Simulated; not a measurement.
# What spin–orbit coupling does to the bands of LaMg

```xyz
2
Lattice="3.9775 0.0000 0.0000 0.0000 3.9775 0.0000 0.0000 0.0000 3.9775" Properties=species:S:1:pos:R:3 pbc="T T T"
La    1.9888    1.9888    1.9888
Mg    0.0000    0.0000    0.0000
```

Atoms are numbered in the order listed.

The cell is the one relaxed in the Materials Project (mp-1104), not relaxed further here; entries there can be hypothetical.

All numbers are computed: DFT, PBEsol, all-electron LAPW, scalar-relativistic; DFT, PBEsol, all-electron LAPW, Dirac equation with spin-orbit coupling.

Settings: a Γ-centred 8×8×8 k mesh, Fermi–Dirac smearing of 0.08 eV, basis error target 0.25 meV/atom, no spin polarisation.

Levels between -6 and 1 eV, each run counted from its own valence-band top where it has a gap, else its Fermi level. Scalar levels are listed once for both spins; with the coupling every spinor state is counted. Levels near the edges of the range can cross them.

At M (0.500, 0.500, 0.000) the scalar-relativistic levels are -2.83, -0.16, 0.53 (×2). What are they with spin–orbit coupling?

-2.83 (×2), -0.16 (×2), 0.42 (×2), 0.64 (×2).

At R (0.500, 0.500, 0.500) the scalar-relativistic levels are -1.50 (×3), 0.26. What are they with spin–orbit coupling?

-1.52 (×4), -1.48 (×2), 0.27 (×2).

Cost: of two timed runs behind this (inputs of 2 atoms), the shorter took 15 s of wall time and the longer 72 s, on one thread (processor not recorded). The program was a development build.
